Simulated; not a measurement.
The system is LaBi.

```
CELL_PARAMETERS angstrom
0.00000 3.28250 3.28250
3.28250 0.00000 3.28250
3.28250 3.28250 0.00000
ATOMIC_POSITIONS crystal
Bi 0.50000 0.50000 0.50000
La 0.00000 0.00000 0.00000
```

```yaml
Program: an electronic-structure code
Task: relaxation of cell and atoms
Functional: RPBE
Dispersion: D3(BJ)
Potentials_or_basis: all-electron LAPW, scalar-relativistic
Basis_error_allowed: 0.001 eV/atom
k_mesh: 7 × 7 × 7
Occupations: fermi-dirac, width 0.05 eV
Spin: no spin polarisation
```

At the start: volume 35.37 Å³/atom.

Task: How do energy, volume and symmetry change on relaxing?

Result: Over 7 steps the energy falls by 442.7 meV/atom and the volume is 27.37 Å³/atom (-22.6 %); space group Fm-3m (No. 225, to 0.05 Å).

The path:
| step | energy change (eV) | largest force (eV/Å) | volume (Å³) |
| --- | --- | --- | --- |
| 1 | 0.0000 | 0.0000 | 70.74 |
| 2 | -0.7164 | 0.0000 | 60.89 |
| 3 | -0.8410 | 0.0000 | 52.00 |
| 4 | -0.8841 | 0.0000 | 55.24 |
| 5 | -0.8854 | 0.0000 | 54.78 |
| 6 | -0.8854 | 0.0000 | 54.75 |
| 7 | -0.8854 | 0.0000 | 54.75 |

Final structure:
```
Bi La
1.0
     0.00000    3.01374    3.01374
     3.01374    0.00000    3.01374
     3.01374    3.01374    0.00000
Bi La
1 1
Cartesian
  3.0137 3.0137 3.0137
  0.0000 0.0000 0.0000
```

Caveat: the volume moved by over 15 %; the volume moved by -23 % from the deposited cell, more than functionals usually miss.

The RPBE+D3(BJ) cell relaxation behind this (2 atoms in its input) took 24 s (wall time) on 2 threads of Arm Neoverse V1, with a peak memory of 0.31 GiB. Command: `dft run input.yaml --threads 2 --pin off --max-ram 6144MiB --backend cpu --events-out ev --progress --plain --runs-dir out`. The host was shared, so the time is rough. The program was a development build.
